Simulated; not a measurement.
A plane-wave DFT run (scalar-relativistic PAW potentials unless the input names others): input and command.

```yaml
crystal:
  lattice:
    - [6.2270971196, -1.5416465164, 0.0062236436]
    - [6.2270971196, 1.5416465164, 0.0062236436]
    - [-1.3979838443, 0.0, 5.7089373004]
  atoms:
    - { symbol: Ga, position: [0.3414969631, 0.3414969631, 0.6858233311] }
    - { symbol: Ga, position: [0.6585030369, 0.6585030369, 0.3141766689] }
    - { symbol: Ga, position: [0.9100736983, 0.9100736983, 0.2052722564] }
    - { symbol: Ga, position: [0.0899263017, 0.0899263017, 0.7947277436] }
    - { symbol: O, position: [0.5039752977, 0.5039752977, 0.7433114352] }
    - { symbol: O, position: [0.4960247023, 0.4960247023, 0.2566885648] }
    - { symbol: O, position: [0.8263047176, 0.8263047176, 0.4356657513] }
    - { symbol: O, position: [0.1736952824, 0.1736952824, 0.5643342487] }
    - { symbol: O, position: [0.1635091202, 0.1635091202, 0.1092019369] }
    - { symbol: O, position: [0.8364908798, 0.8364908798, 0.8907980631] }
basis:
  ecutwfc: 420
kpoints:
  mp_grid: { grid: [10, 10, 6] }
hamiltonian:
  xc: pbe
scf:
  occupations: { method: fermi_dirac, width: 0.3 }
  n_extra_bands: 0
  max_iter: 75
output:
  forces: true
  eigenvalues: true
  stress: true
```

```bash
dft run input.yaml --threads 4 --pin off --max-ram 8192MiB --backend cpu --events-out ev --progress --plain --runs-dir out
```

What will the program do with this input?

The program refuses it, because of too few bands (scf.n_extra_bands: not typed → 0). Also changed, but not at fault: scf.occupations: {"method": "gaussian", "width": 0.02} → {"method": "fermi_dirac", "width": 0.3}. With the sound run's settings it is accepted.

Abridged log:
```
Error: inconsistent input (scf.n_extra_bands, scf.occupations.method): n_bands = 44 leaves no empty band above the 44 bands per channel that the deck's 88 electrons occupy, and the occupations search for the Fermi level (a smearing at a finite width, or tetrahedra): a level found among occupied bands alone can fill a metal as an insulator; raise scf.n_extra_bands until at least 45 bands are solved (omitted, it auto-derives to 57) (see scf.n_extra_bands in the input reference)
```